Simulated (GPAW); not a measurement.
The system is Cd2SeS.

```xyz
4
Lattice="4.2977 0.0000 0.0000 -2.1488 3.7219 0.0000 0.0000 0.0000 7.0079" Properties=species:S:1:pos:R:3 pbc="T T T"
Cd    0.0000    2.4813    0.0676
Cd    0.0000    0.0000    3.4354
Se    0.0000    2.4813    4.3851
S     0.0000    0.0000    0.8576
```

The cell comes from a database or a generator and needn't be the stable form of this composition.

| Item | Value |
| --- | --- |
| Program | GPAW 26.7.0 |
| Task | single point |
| Functional | PBEsol |
| Potentials or basis | PAW data sets generated in the run's folder for this functional |
| Cutoff | 600 eV |
| Basis | pw |
| k mesh | 7 × 7 × 4 |
| Occupations | fermi-dirac, width 0.05 eV |
| Spin | no spin polarisation |

On this cell: pressure -3.1 GPa; largest force 0.029 eV/Å; band gap on the k mesh 0.55 eV, direct.

The same run follows on a disturbed copy (atoms moved at random, drawn with an rms of 0.05 Å):

```xyz
4
Lattice="4.2977 0.0000 0.0000 -2.1488 3.7219 0.0000 0.0000 0.0000 7.0079" Properties=species:S:1:pos:R:3 pbc="T T T"
Cd   -0.0287    2.4756    0.0868
Cd   -0.0162    0.0098    3.4753
Se    0.0503    2.4690    4.3747
S     0.0440   -0.0182    0.8494
```

Task: What does the disturbed cell give?

Result: The energy moves by +7.2 meV/atom; pressure -3.0 GPa; largest force 0.408 eV/Å; band gap on the k mesh 0.56 eV, direct.

Forces on the atoms (eV/Å):
```
Cd   0.282 -0.078 -0.059
Cd   0.304 -0.080 -0.260
Se  -0.303  0.072  0.157
S   -0.283  0.086  0.162
```

Stress tensor (GPa, compression positive):
```
-2.72  0.14 -0.52
 0.14 -2.66  0.14
-0.52  0.14 -3.58
```

Cost: of two timed runs behind this (PBEsol single point; inputs of 4 atoms), the shorter took 51 s of wall time and the longer 2.9 min, on one thread of Arm Neoverse V2. The hosts were shared, so the times are rough.
